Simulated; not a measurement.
Relativistic treatment of YbAg

```yaml
crystal:
  lattice:
    - [3.67870, 0.00000, 0.00000]
    - [0.00000, 3.67870, 0.00000]
    - [0.00000, 0.00000, 3.67870]
  atoms:
    - { symbol: Yb, position: [0.50000, 0.50000, 0.50000] }
    - { symbol: Ag, position: [0.00000, 0.00000, 0.00000] }
```

Atom numbers follow the list: Yb1, Ag2.

The conventional cell has a = 3.679 Å, b = 3.679 Å, c = 3.679 Å, α = 90.00°, β = 90.00°, γ = 90.00°. Around Yb (atom 1) lie 8 Ag at 3.19 Å. Around Ag (atom 2) lie 8 Yb at 3.19 Å.

The cell is COD entry 2310067, as deposited and not checked against the literature; nothing was relaxed.

Where the f shell is localised, expect the real compound to differ from this run without U.

One fixed cell is solved with PBE by LAPW (all electrons) under different relativistic treatments. Pressure is positive in compression.

Numerical set-up: a Γ-centred 11×11×11 k mesh, Fermi–Dirac smearing of 0.05 eV, basis error target 0.5 meV/atom, no spin polarisation.

```
                                             setting  P (GPa)
                                 scalar-relativistic    -0.38
                                    non-relativistic        ?
                            with spin–orbit coupling        ?
                   scalar-relativistic, point nuclei    -0.39
scalar-relativistic, inner shells corrected to Dirac    -0.36
```

Q: Fill in "P (GPa)" for the row "non-relativistic".

A: 7.28.

Q: What belongs in the row "with spin–orbit coupling", column "P (GPa)"?

A: -1.02.

Run times: 5 timed runs behind this (inputs of 2 atoms) took 23 s to 5.7 min of wall time each (median 31 s), on one thread (processor not recorded). The program was a development build.
